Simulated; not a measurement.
Ti6O: field gradients at two levels of theory

Cell: a Materials Project structure (computed, not necessarily an observed phase).

Space group P-31c (No. 163); a = 5.1053, c = 9.4549 Å, γ = 120.00°.

| site | Wyckoff | site symmetry | x | y | z |
| --- | --- | --- | --- | --- | --- |
| Ti | 12i | 1 | 0.6682 | 0.6638 | 0.3812 |
| O | 2d | 3.2 | 0.6667 | 0.3333 | 0.2500 |

One atom of each set is listed.

First run. Level of theory: DFT, PBE, plane waves and PAW, scalar-relativistic, 420 eV cutoff, Γ-centred 8×8×4 k-points, Fermi–Dirac smearing 0.05 eV.

```tsv
site	V_zz (10²¹ V/m²)	η
Ti	-2.52	0.44
O	-0.11	0.00
```

Second run. The same atoms and settings, except that the functional is r2SCAN and the cutoff is 500 eV.

(1) What does the second run give?

## Answers

(1) 

| site | V_zz | η | change of V_zz |
| --- | --- | --- | --- |
| Ti | -2.59 | 0.41 | -0.07 |
| O | -0.19 | 0.00 | -0.08 |

The largest change of V_zz is on O, from -0.11 to -0.19. The whole tensor moves most on Ti, by 0.17 along its most changed direction. In per cent, |V_zz| changes by +2 on Ti (all sites that start above 2).

The run finds no gap above 0.1 eV (a metal, or nearly one), so the gradients can move by 10 % or more with the k-mesh. Semilocal functionals can leave a metal where correlation in the d or f shell opens a gap in the real compound, and that would change the values at and beside Ti.

Of two timed runs behind this (inputs of 14 atoms), the shorter took 29 s of wall time and the longer 54 s, on one thread of Intel Xeon 6975P-C (Granite Rapids). Launch command: `dft run input.yaml --threads 1 --pin off --max-ram 2560MiB --backend cpu --events-out ev --progress --plain --runs-dir out`. The hosts were shared with other jobs. The program was a development build.
